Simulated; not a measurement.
A relaxed cell of GePd₂ is given with its symmetry left out. The cell was found from a structure generator's guess, not taken from experiment.

Theory: DFT PBE, scalar-relativistic, plane waves, PAW. Cutoff 420 eV, Γ-centred mesh, Gaussian smearing, no spin polarisation.

```xyz
3
Lattice="4.1697 0.0000 0.0000 -2.0848 3.6110 0.0000 0.0000 0.0000 3.1275" Properties=species:S:1:pos:R:3 pbc="T T T"
Ge    0.0000    0.0000    1.5637
Pd    0.0000    2.4074    2.3634
Pd    2.0848    1.2037    0.7640
```

Formation energies are uncorrected and refer to the elements' standard structures at the same level.

Question: Find its symmetry and describe it.

Answer: P-3m1 (No. 164). Conventional cell: a = 4.170 Å, c = 3.127 Å. Around Ge lie 6 Pd at 2.54 Å; around Pd lie 3 Ge at 2.54 Å, 6 Pd at 2.85–2.89 Å and 2 Pd at 3.13 Å.

Question: What is its formation energy per atom?

Answer: −0.45 eV/atom.

Question: Is it a metal?

Answer: Yes, bands cross the Fermi level on the 12×12×14 mesh.

The last run used a 12×12×14 mesh (in the run's order of axes) for its 3-atom cell and Gaussian smearing of 0.10 eV. Symmetry constrained the relaxation, so the result can be a saddle point. Another cell of GePd2 relaxed alike, in P-62m (a Materials Project cell), lies 88 meV/atom lower, so this cell isn't the stable form at this level.

Wall-clock times, where recorded: PBE single point (2 runs, 3 atoms), 2.6 to 9.8 s each; PBE cell relaxation (4 runs, 3 to 9 atoms), 18 s to 5.1 min each. They ran on one thread of Arm Neoverse V2. The times give a sense of scale, and aren't a controlled comparison. The hosts were shared, and the program was a development build.
